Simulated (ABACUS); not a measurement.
# CaF2 (Fluorite) (Fm-3m) in ABACUS: a series of runs

The runs below take CaF2 (Fluorite) through single point, with PBE.

All numbers are computed with ABACUS 3.10.1; they aren't measurements. Logs are shortened: lines on timing, memory, paths and dates and some standing lists are left out, and cuts for length are marked.

## Step 1: The crystal as given

Symmetry: Fm-3m, No. 225, cubic system. Conventional cell: a = 5.462 Å, b = 5.462 Å, c = 5.462 Å, α = 90.00°, β = 90.00°, γ = 90.00°. Ca (site symmetry m-3m) is surrounded by 8 F at 2.37 Å. Around F (site symmetry -43m) lie 4 Ca at 2.37 Å.

## Step 2: Single point, PBE

Contents of run_abacus.py:

```python
"""ABACUS run from a structure file: ASE reads it, the script writes STRU, KPT and INPUT."""
import re
import subprocess
import spglib
from ase import Atoms
from ase.io import read
from ase.units import Bohr

atoms = read("CaF2.cif")
cell, frac, numbers = spglib.standardize_cell((atoms.cell[:], atoms.get_scaled_positions(), atoms.numbers), to_primitive=True, symprec=1e-4)
atoms = Atoms(numbers=numbers, cell=cell, scaled_positions=frac, pbc=True)  # the primitive cell
atoms = atoms[(-atoms.numbers).argsort(kind="stable")]  # ABACUS lists atoms element by element
pseudo = {'Ca': 'Ca.upf', 'F': 'F.upf'}
orbital = {'Ca': 'Ca_confined-atom_9au_2s1p.orb', 'F': 'F_confined-atom_6au_1s1p.orb'}
magmoms = None
kmesh = [6, 6, 6]
params = {
    'suffix': 'CaF2',
    'calculation': 'scf',
    'basis_type': 'lcao',
    'pseudo_dir': './',
    'orbital_dir': './',
    'symmetry': 1,
    'dft_functional': 'pbe',
    'ecutwfc': 100,
    'pseudo_rcut': 7,
    'nspin': 1,
    'nbands': 13,
    'ks_solver': 'genelpa',
    'smearing_method': 'fd',
    'smearing_sigma': 0.00367493,
    'scf_thr': 1e-07,
    'scf_nmax': 100,
    'mixing_type': 'broyden',
    'mixing_beta': 0.7,
    'cal_force': 1,
    'cal_stress': 1,
    'out_mul': 1,
}

symbols = atoms.get_chemical_symbols()
elements = list(dict.fromkeys(symbols))
lines = ["ATOMIC_SPECIES"] + [f"{e} {atoms.get_masses()[symbols.index(e)]:.4f} {pseudo[e]}" for e in elements]
if orbital:
    lines += ["", "NUMERICAL_ORBITAL"] + [orbital[e] for e in elements]
lines += ["", "LATTICE_CONSTANT", f"{1 / Bohr:.10f}", "", "LATTICE_VECTORS"]
lines += [" ".join(f"{x:.10f}" for x in v) for v in atoms.cell]
lines += ["", "ATOMIC_POSITIONS", "Direct"]
for e in elements:
    lines += ["", e, "0.0", str(symbols.count(e))]
    for i, p in enumerate(atoms.get_scaled_positions(wrap=False)):
        if symbols[i] == e:
            mag = "" if magmoms is None else " mag " + " ".join(str(x) for x in (magmoms[i] if isinstance(magmoms[i], list) else [magmoms[i]]))
            lines.append(" ".join(f"{x:.10f}" for x in p) + " 1 1 1" + mag)
open("STRU", "w").write("\n".join(lines) + "\n")
open("KPT", "w").write("K_POINTS\n0\nGamma\n%d %d %d 0 0 0\n" % tuple(kmesh))
open("INPUT", "w").write("INPUT_PARAMETERS\n" + "".join(f"{k:<20s}{v}\n" for k, v in params.items()))

done = subprocess.run(['mpirun', '-np', '4', 'abacus'])
if done.returncode:
    raise SystemExit(done.returncode)
log = open("OUT.CaF2/running_scf.log").read()
print("final energy (eV):", re.findall(r"FINAL_ETOT_IS (\S+)", log))
```

Contents of CaF2.cif:

```cif
data_CaF2
_cell_length_a 5.46200000
_cell_length_b 5.46200000
_cell_length_c 5.46200000
_cell_angle_alpha 90.00000000
_cell_angle_beta 90.00000000
_cell_angle_gamma 90.00000000
_space_group_name_H-M_alt 'Fm-3m'
_space_group_name_Hall '-F 4 2 3'
_space_group_IT_number 225
loop_
_space_group_symop_operation_xyz
'x,y,z'
'-x,-y,-z'
'-y,x,z'
'y,-x,-z'
'-x,-y,z'
'x,y,-z'
'y,-x,z'
'-y,x,-z'
'x,-y,-z'
'-x,y,z'
'-y,-x,-z'
'y,x,z'
'-x,y,-z'
'x,-y,z'
'y,x,-z'
'-y,-x,z'
'z,x,y'
'-z,-x,-y'
'z,-y,x'
'-z,y,-x'
'z,-x,-y'
'-z,x,y'
'z,y,-x'
'-z,-y,x'
'-z,x,-y'
'z,-x,y'
'-z,-y,-x'
'z,y,x'
'-z,-x,y'
'z,x,-y'
'-z,y,x'
'z,-y,-x'
'y,z,x'
'-y,-z,-x'
'x,z,-y'
'-x,-z,y'
'-y,z,-x'
'y,-z,x'
'-x,z,y'
'x,-z,-y'
'-y,-z,x'
'y,z,-x'
'-x,-z,-y'
'x,z,y'
'y,-z,-x'
'-y,z,x'
'x,-z,y'
'-x,z,-y'
'x,y+1/2,z+1/2'
'-x,-y+1/2,-z+1/2'
'-y,x+1/2,z+1/2'
[... 62 lines left out ...]
'-z+1/2,-x,-y+1/2'
'z+1/2,-y,x+1/2'
'-z+1/2,y,-x+1/2'
'z+1/2,-x,-y+1/2'
'-z+1/2,x,y+1/2'
'z+1/2,y,-x+1/2'
'-z+1/2,-y,x+1/2'
'-z+1/2,x,-y+1/2'
'z+1/2,-x,y+1/2'
'-z+1/2,-y,-x+1/2'
'z+1/2,y,x+1/2'
'-z+1/2,-x,y+1/2'
'z+1/2,x,-y+1/2'
'-z+1/2,y,x+1/2'
'z+1/2,-y,-x+1/2'
'y+1/2,z,x+1/2'
'-y+1/2,-z,-x+1/2'
'x+1/2,z,-y+1/2'
'-x+1/2,-z,y+1/2'
'-y+1/2,z,-x+1/2'
'y+1/2,-z,x+1/2'
'-x+1/2,z,y+1/2'
'x+1/2,-z,-y+1/2'
'-y+1/2,-z,x+1/2'
'y+1/2,z,-x+1/2'
'-x+1/2,-z,-y+1/2'
'x+1/2,z,y+1/2'
'y+1/2,-z,-x+1/2'
'-y+1/2,z,x+1/2'
'x+1/2,-z,y+1/2'
'-x+1/2,z,-y+1/2'
'x+1/2,y+1/2,z'
'-x+1/2,-y+1/2,-z'
'-y+1/2,x+1/2,z'
'y+1/2,-x+1/2,-z'
'-x+1/2,-y+1/2,z'
'x+1/2,y+1/2,-z'
'y+1/2,-x+1/2,z'
'-y+1/2,x+1/2,-z'
'x+1/2,-y+1/2,-z'
'-x+1/2,y+1/2,z'
'-y+1/2,-x+1/2,-z'
'y+1/2,x+1/2,z'
'-x+1/2,y+1/2,-z'
'x+1/2,-y+1/2,z'
'y+1/2,x+1/2,-z'
'-y+1/2,-x+1/2,z'
'z+1/2,x+1/2,y'
'-z+1/2,-x+1/2,-y'
'z+1/2,-y+1/2,x'
'-z+1/2,y+1/2,-x'
'z+1/2,-x+1/2,-y'
'-z+1/2,x+1/2,y'
'z+1/2,y+1/2,-x'
'-z+1/2,-y+1/2,x'
'-z+1/2,x+1/2,-y'
'z+1/2,-x+1/2,y'
'-z+1/2,-y+1/2,-x'
'z+1/2,y+1/2,x'
'-z+1/2,-x+1/2,y'
'z+1/2,x+1/2,-y'
'-z+1/2,y+1/2,x'
'z+1/2,-y+1/2,-x'
'y+1/2,z+1/2,x'
'-y+1/2,-z+1/2,-x'
'x+1/2,z+1/2,-y'
'-x+1/2,-z+1/2,y'
'-y+1/2,z+1/2,-x'
'y+1/2,-z+1/2,x'
'-x+1/2,z+1/2,y'
'x+1/2,-z+1/2,-y'
'-y+1/2,-z+1/2,x'
'y+1/2,z+1/2,-x'
'-x+1/2,-z+1/2,-y'
'x+1/2,z+1/2,y'
'y+1/2,-z+1/2,-x'
'-y+1/2,z+1/2,x'
'x+1/2,-z+1/2,y'
'-x+1/2,z+1/2,-y'
loop_
_atom_site_label
_atom_site_type_symbol
_atom_site_symmetry_multiplicity
_atom_site_Wyckoff_symbol
_atom_site_fract_x
_atom_site_fract_y
_atom_site_fract_z
_atom_site_occupancy
Ca1 Ca 4 a 0.0000000000 0.0000000000 0.0000000000 1
F1 F 8 c 0.2500000000 0.2500000000 0.7500000000 1
```

Potentials or basis: PseudoDojo NC SR 0.4.1 PBE standard, SZ LCAO (the cutoffs set its grid).

Run with:

```console
$ OMP_NUM_THREADS=1 python run_abacus.py > log
```

running log:

```text
ABACUS v3.10.1

               Atomic-orbital Based Ab-initio Computation at UStc

 ------------------------------------------------------------------------------------

 READING GENERAL INFORMATION
                           global_out_dir = OUT.CaF2/
                           global_in_card = INPUT
                               pseudo_dir = ./
                              orbital_dir = ./
                                    DSIZE = 4
                                    GSIZE = 1

 READING UNITCELL INFORMATION
                                    ntype = 2
                  lattice constant (Bohr) = 1.88973
              lattice constant (Angstrom) = 1

 READING ATOM TYPE 1
                               atom label = Ca
                      L=0, number of zeta = 2
                      L=1, number of zeta = 1
             number of atom for this type = 1

 READING ATOM TYPE 2
                               atom label = F
                      L=0, number of zeta = 1
                      L=1, number of zeta = 1
             number of atom for this type = 2

                        TOTAL ATOM NUMBER = 3
DIRECT COORDINATES
    atom                   x                   y                   z     mag                  vx                  vy                  vz
taud_Ca1            0.0000000000        0.0000000000        0.0000000000  0.0000        0.0000000000        0.0000000000        0.0000000000
taud_F1            0.7500000000        0.7500000000        0.7500000000  0.0000        0.0000000000        0.0000000000        0.0000000000
taud_F2            0.2500000000        0.2500000000        0.2500000000  0.0000        0.0000000000        0.0000000000        0.0000000000

                          Volume (Bohr^3) = 274.911
                             Volume (A^3) = 40.7375

 Lattice vectors: (Cartesian coordinate: in unit of a_0)
                   +0              +2.731              +2.731
               +2.731                  +0              +2.731
               +2.731              +2.731                  +0
 Reciprocal vectors: (Cartesian coordinate: in unit of 2 pi/a_0)
            -0.183083           +0.183083           +0.183083
            +0.183083           -0.183083           +0.183083
            +0.183083           +0.183083           -0.183083
 The esolver type has been set to : ksdft_lcao

                PAO radial cut off (Bohr) = 7

 Read in pseudopotential file is Ca.upf
                     pseudopotential type = NC
          exchange-correlation functional = PBE
                 nonlocal core correction = 1
                        valence electrons = 10
                                     lmax = 2
                           number of zeta = 3
                     number of projectors = 6
                           L of projector = 0
[... 5 lines left out ...]
                PAO radial cut off (Bohr) = 7

 Read in pseudopotential file is F.upf
                     pseudopotential type = NC
          exchange-correlation functional = PBE
                 nonlocal core correction = 1
[... 169 lines left out ...]

Find the coordinate range of the input atom(unit:lat0).
                                  min_tau = [ -21.8, -21.8, -21.8 ]
                                  max_tau = [ 25.9, 25.9, 25.9 ]
                                BoxNumber = [ 9, 9, 9 ]

 SETUP EXTENDED REAL SPACE GRID FOR GRID INTEGRATION
                          real space grid = [ 48, 48, 48 ]
                 big cell numbers in grid = [ 12, 12, 12 ]
             meshcell numbers in big cell = [ 4, 4, 4 ]
                        extended fft grid = [ 19, 19, 19 ]
                dimension of extened grid = [ 51, 51, 51 ]
                            UnitCellTotal = 125
              Atom number in sub-FFT-grid = 3
    Local orbitals number in sub-FFT-grid = 13
                                ParaV.nnr = 3213
                                 init_chg = atomic

 LCAO ALGORITHM --------------- ION=   1  ELEC=   1--------------------------------

 Density error is 0.118908620331
----------------------------------------------------------
     Energy           Rydberg                 eV
----------------------------------------------------------
 E_KohnSham     -176.1077830160      -2396.0693111651
 E_Harris       -169.9606110022      -2312.4327451909
 E_Fermi        0.3818416386         5.1952220193
----------------------------------------------------------
[... 80 lines left out ...]
 Density error is 4.9278221502e-09
----------------------------------------------------------
     Energy           Rydberg                 eV
----------------------------------------------------------
 E_KohnSham     -176.1405653019      -2396.5153370463
 E_KS(sigma->0) -176.1405653019      -2396.5153370463
 E_Harris       -176.1405649968      -2396.5153328955
 E_band         -9.1814539875        -124.9200901554
 E_one_elec     -67.0670566813       -912.4941189540
 E_Hartree      49.1050789303        668.1088741919
 E_xc           -38.1266102672       -518.7391450588
 E_Ewald        -120.0519772837      -1633.3909472254
 E_entropy(-TS) 0.0000000000         0.0000000000
 E_descf        0.0000000000         0.0000000000
 E_exx          0.0000000000         0.0000000000
 E_Fermi        0.7424248254         10.1012079625
----------------------------------------------------------

 charge density convergence is achieved
 final etot is -2396.515337 eV
 EFERMI = 10.101207962 eV

 STATE ENERGY(eV) AND OCCUPATIONS    NSPIN == 1
 1/16 kpoint (Cartesian) = 0.0000 0.0000 0.0000 (1165 pws)
       1       -34.0261     0.00925926
       2       -14.8804     0.00925926
       3       -14.8804     0.00925926
       4       -14.8804     0.00925926
       5       -12.2719     0.00925926
       6       -10.9436     0.00925926
       7        5.82725     0.00925926
       8        5.82725     0.00925926
       9        5.82725     0.00925926
      10        7.60325     0.00925926
      11        7.60325     0.00925926
      12        7.60325     0.00925926
      13        11.9224    1.40575e-18
[... 61 lines left out ...]
 6/16 kpoint (Cartesian) = 0.030514 0.030514 0.091542 (1170 pws)
       1       -34.0083       0.222222
       2       -15.2543       0.222222
       3       -14.9417       0.222222
       4       -14.9173       0.222222
       5       -11.6128       0.222222
       6       -11.0956       0.222222
       7        5.70449       0.222222
       8        5.92800       0.222222
       9        5.94361       0.222222
      10        6.84374       0.222222
      11        7.45653       0.222222
      12        7.53792       0.222222
      13        14.8859    6.12478e-43

[... levels at 10 further k points ...]

 correction force for each atom along direction 1 is -6.01371e-15
 correction force for each atom along direction 2 is 2.68304e-15
 correction force for each atom along direction 3 is -5.64363e-15
------------------------------------------------------------------------------------------
 TOTAL-FORCE (eV/Angstrom)
------------------------------------------------------------------------------------------
                       Ca1         0.0000000000         0.0000000000         0.0000000000
                        F1         0.0000000000         0.0000000000         0.0000000000
                        F2         0.0000000000         0.0000000000         0.0000000000
------------------------------------------------------------------------------------------

----------------------------------------------------------------
 TOTAL-STRESS (KBAR)
----------------------------------------------------------------
       133.0169723291         0.0000000000         0.0000000000
         0.0000000000       133.0169723291        -0.0000000000
         0.0000000000        -0.0000000000       133.0169723291
----------------------------------------------------------------
 TOTAL-PRESSURE: 133.016972 KBAR

 --------------------------------------------
 !FINAL_ETOT_IS -2396.5153370462844578 eV
 --------------------------------------------
```

Run time: 7.3 s. Hardware: 4 MPI ranks of AMD EPYC 7R43 (Zen 3), shared host; peak memory 0.36 GiB.

These settings aren't checked as converged: the numbers below hold their error.

What came out:

| Quantity | Value |
| --- | --- |
| Free energy | -2396.5153 eV |
| Pressure | 13.3 GPa |
| Band gap on the k mesh | 3.95 eV, indirect (least direct gap 4.32 eV) |
| Mulliken charges | Ca +1.54; F -0.77 e |

Caveat: the atomic orbitals were generated for these runs and aren't a published set; Mulliken charges move with the basis; the basis of atomic orbitals isn't converged, which shifts pressures, moduli and gaps.

## Step 3: Single point, PBE

run_abacus.py, as its differences from that of step 2:

```diff
@@ -13,3 +13,3 @@
 pseudo = {'Ca': 'Ca.upf', 'F': 'F.upf'}
-orbital = {'Ca': 'Ca_confined-atom_9au_2s1p.orb', 'F': 'F_confined-atom_6au_1s1p.orb'}
+orbital = {'Ca': 'Ca_confined-atom_9au_3s2p2d.orb', 'F': 'F_confined-atom_6au_2s2p1d.orb'}
 magmoms = None
@@ -27,3 +27,3 @@
     'nspin': 1,
-    'nbands': 13,
+    'nbands': 16,
     'ks_solver': 'genelpa',
```

CaF2.cif is that of step 2.

Potentials or basis: PseudoDojo NC SR 0.4.1 PBE standard, DZP LCAO (the cutoffs set its grid).

Run with:

```console
$ OMP_NUM_THREADS=1 python run_abacus.py > log
```

It took 15 s on 4 MPI ranks of AMD EPYC 7R43 (Zen 3), shared host; peak memory 0.4 GiB.

The run converged. Its results:

- Free energy: -2402.1609 eV
- Pressure: 2.7 GPa
- Band gap on the k mesh: 7.31 eV, indirect (least direct gap 7.58 eV)
- Mulliken charges: Ca +1.41; F -0.71 e

Levels at points of the mesh, in eV from the valence-band top:
```
           k point  band 9  band 10  band 11  band 12  band 13  band 14  band 15  band 16
(0.00, 0.00, 0.00)   -2.14    -0.26    -0.26    -0.26     7.31     9.06     9.06    11.13
(0.50, 0.50, 0.50)   -1.31    -1.26    -0.85    -0.85     9.27     9.27     9.69    10.86
(0.50, 0.50, 0.00)   -1.67    -0.39    -0.39     0.00     8.03     9.45     9.97    10.77
```

Caveat: the atomic orbitals were generated for these runs and aren't a published set; Mulliken charges move with the basis; the basis of atomic orbitals isn't converged, which shifts pressures, moduli and gaps. A k mesh can miss the band edges.

(Continued in part 2 of 2.)
